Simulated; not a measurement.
# Calculated with an electronic-structure code: Ba2ZnBi2, settings compared

Input:

```yaml
crystal:
  lattice:
    - [0.0, 0.0, 7.021073]
    - [7.093869, -3.605122, 3.510537]
    - [7.093869, 3.605122, -3.510537]
  atoms:
    - { symbol: Ba, position: [0.29327, 0.07086, 0.6574] }
    - { symbol: Ba, position: [0.70673, 0.92914, 0.3426] }
    - { symbol: Ba, position: [0.20673, 0.6574, 0.07086] }
    - { symbol: Ba, position: [0.79327, 0.3426, 0.92914] }
    - { symbol: Bi, position: [0.28871, 0.82502, 0.40244] }
    - { symbol: Bi, position: [0.71129, 0.17498, 0.59756] }
    - { symbol: Bi, position: [0.21129, 0.40244, 0.82502] }
    - { symbol: Bi, position: [0.78871, 0.59756, 0.17498] }
    - { symbol: Zn, position: [0.25, 0.5, 0.5] }
    - { symbol: Zn, position: [0.75, 0.5, 0.5] }
  symmetry: { tolerance: 0.0003 }
kpoints:
  mp_grid: { grid: [4, 4, 4], shift: [0, 0, 0] }
magnetization:
  spin_polarized: false
scf:
  occupations: { method: gaussian, width: 0.1939 }
hamiltonian:
  pseudopotentials: { kind: paw }
  xc: pbe
basis:
  ecutwfc: 420
output:
  forces: true
  stress: true
  eigenvalues: true
```

Run with:

```bash
dft run input.yaml --threads 1 --pin off --max-ram 2560MiB --backend cpu --events-out ev --progress --plain --runs-dir out
```

Origin of the cell: a database entry, scaled a little.

Output of this run (shortened):

```
Pseudopotentials: kind: paw
Pseudopotential: Ba, paw, valence charge 10, recommended cutoff 420 eV (normal), Ba.paw
Pseudopotential: Bi, paw, valence charge 15, recommended cutoff 420 eV (normal), Bi.paw
Pseudopotential: Zn, paw, valence charge 12, recommended cutoff 420 eV (normal), Zn.paw
Functional definition: PBE
  exchange = pbe_x(kappa = kappa, mu = beta*pi^2/3)
  correlation = pbe_c(beta = beta)
Crystal: 10 atoms, lattice volume = 359.118 Å³
Basis set: ecut = 420 eV, 7029 PW (Γ), exchange–correlation on 96×120×120 points (8 copies of the dense FFT grid, shifted against one another)
Bands: 75, of which v1, the nominal top of the filled ones, is band 62 counted from 1 (61 counted from 0)
Symmetry: 8 space group operations
Space group: Ibam (ITA 72), of the structure as read, at distance tolerance 2.1e-3 Å
[… 7 lines left out …]
Initial density: superposition of atomic densities (neutral atoms: chi_scale 0, normalization atom), corrected by the library's trained network
Functional: x = pbe(κ = 0.804, μ = 0.219515), c = pbe(β = 0.066725)
SCF iter   1: F=—  HF=-80029.970704 eV  Δρ=8.14e-4  dr2=2.10e-3
SCF iter   2: F=—  HF=-80029.969543 eV  Δρ=5.01e-4  dr2=1.10e-3
SCF iter   3: F=—  HF=-80029.969743 eV  Δρ=2.52e-4  dr2=3.14e-4
SCF iter   4: F=—  HF=-80029.969886 eV  Δρ=1.37e-4  dr2=6.25e-5
SCF iter   5: F=—  HF=-80029.969869 eV  Δρ=7.10e-5  dr2=1.77e-5
SCF iter   6: F=—  HF=-80029.969869 eV  Δρ=1.91e-5  dr2=2.67e-6
SCF iter   7: F=—  HF=-80029.969870 eV  Δρ=4.91e-6  dr2=1.71e-7
SCF iter   8: F=-80029.969870 eV  HF=-80029.969870 eV  Δρ=1.47e-6  dr2=1.78e-8
SCF 1 converged in 8 iterations: F = -80029.969870 eV  dr2 = 1.78e-8
SCF converged after 8 iterations
Free energy (F): -80029.969870 eV
Harris-Foulkes:  -80029.969870 eV  (|F-HF|=4.82e-9)
Internal energy: -80029.956947 eV  (E = F + TS)
E sigma→0 (E₀):  -80029.963409 eV
Entropy (-TS):   -0.012923 eV (-1.292 meV/atom)
Fermi energy:    8.903622 eV
--- Per-component energies (eV) ---
  E_band       = -601.924148
  E_kinetic    = 2157.627510
  E_local      = -13057.382179  (includes V_loc(G=0)·N_el)
  E_nonlocal   = 3681.962873
  E_hartree    = 4959.713360
  E_xc         = -1553.475866
  E_vxc        = -1226.778972  (∫ρ·V_xc dr)
  E_paw        = -67210.676869  (= ΣΔE_a)
  E_vpaw       = -2076.779232  (= ΣTr[D̂ρ^β])
  E_aug_tail   = -0.002449  (compensation charges beyond the density's cutoff)
  E_ewald      = -9007.723327
  E_smearing   = -0.012923  (= −TS)
  Σ components = -80029.969870   (vs F -80029.969870, Δ=0.00e0)
--- Forces (eV/Å), atoms counted from 1 ---
  atom   1  Ba     0.020102     0.004205    -0.000000
  atom   2  Ba    -0.020102    -0.004205     0.000000
  atom   3  Ba     0.020102    -0.004205     0.000000
[… 2 lines left out …]
  atom   6  Bi    -0.107494     0.076222    -0.000000
  atom   7  Bi     0.107494     0.076222    -0.000000
  atom   8  Bi    -0.107494    -0.076222     0.000000
  atom   9  Zn     0.000000     0.000000     0.000000
  atom  10  Zn     0.000000    -0.000000    -0.000000
  max |Σ_I F_I| component: 1.39e-17 eV/Å
--- Stress (GPa, compression-positive) ---
        2.488704      -0.000000       0.000000
       -0.000000       2.328761       0.000000
        0.000000       0.000000       2.425743
  P = ⅓ Tr σ = 2.4144 GPa (24.144 kbar)
```

The same input was run again with these changes:

1. `scf.eigensolver.kind` default → davidson; `basis.precision` default → f64; `hamiltonian.xc` pbe → pbesol
2. `kpoints.mp_grid.grid` [4, 4, 4] → [6, 6, 6]
3. `basis.ecutrho_ratio` default → 6; `total_charge` default → -1
4. `crystal.lattice` scaled; `scf.max_iter` default → 50

```csv
run,end,SCF iterations,P (GPa),max force component (eV/Å),moment (μB),ΔE(σ→0) (meV/atom)
base,converged,8,2.41,0.107,–,0
1,converged,8,0.36,0.073,–,–
2,converged,8,2.42,0.102,–,-0.83
3,converged,10,–,0.354,–,–
4,input refused,0,–,–,–,–
```

Energies are compared only where functional, datasets, charge and starting cell are the same.

Caveats of the base run: no spin-orbit coupling, though heavy elements are present; the k mesh is coarse if the cell is a metal; wide smearing.

Run 3: charged cell with a uniform background, whose pressure depends on convention; no moments, though an odd count or open d shells may carry them.

The base run ran for 19 s of wall time on 1 CPU thread(s) of a shared host, from the program's own first density.
